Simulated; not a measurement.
Ge under changes of volume

One of the cells (22.833 Å³/atom); the others are scaled copies at fixed shape and fractional positions:

```
Ge
1.0
     3.99759    0.00000    0.00000
    -1.99879    3.46201    0.00000
     0.00000    0.00000    6.59938
Ge
4
Direct
  0.33333 0.66667 0.93710
  0.66667 0.33333 0.43710
  0.33333 0.66667 0.56290
  0.66667 0.33333 0.06290
```

This isn't the form of Ge at room conditions, which is diamond.

```yaml
Program: an electronic-structure code
Functional: r2SCAN
Potentials_or_basis: all-electron LAPW, scalar-relativistic
Cutoff: 291 eV (chosen from the basis error)
Basis_error_allowed: 0.002 eV/atom
k_mesh: 8 × 8 × 4
Occupations: fermi-dirac, width 0.05 eV
Spin: no spin polarisation
```

| volume (Å³/atom) | energy over the lowest point (meV/atom) | pressure (GPa) | largest force (eV/Å) |
| --- | --- | --- | --- |
| 21.463 | 20.60 | 5.1 | 0.030 |
| 21.920 | 8.77 | 3.2 | 0.021 |
| 22.377 | 2.08 | 1.5 | 0.013 |
| 22.833 | 0.00 | 0.0 | 0.005 |
| 23.290 | 2.00 | -1.3 | 0.000 |
| 23.747 | 7.45 | -2.5 | 0.000 |
| 24.203 | ? | ? | ? |

**Question.** What does the run at 24.203 Å³/atom give?

**Answer.** Energy over the lowest point 16.00 meV/atom; pressure -3.5 GPa; largest force 0.004 eV/Å.

Worked out: A Birch-Murnaghan fit of order 3 (a polynomial in V^(-2/3)) to the other rows has its minimum at 22.83 Å³/atom with B0 = V·E''(V) = 71 GPa and B' = 5.4 at fixed shape and positions, which overstates the stiffness. It gives 16.04 meV/atom at 24.203 Å³/atom, against the run's 16.00, and -dE/dV = -3.5 GPa, against -3.5.

Energies are extrapolated to zero smearing.

Cost: 7 timed runs behind this (r2SCAN single point; inputs of 4 atoms) took 18 to 21 s of wall time each (median 20 s), on 2 threads of Arm Neoverse V2. Launch command: `dft run input.yaml --threads 2 --pin off --max-ram 8192MiB --backend cpu --events-out ev --progress --plain --runs-dir out`. The hosts were shared with other jobs. The program was a development build.
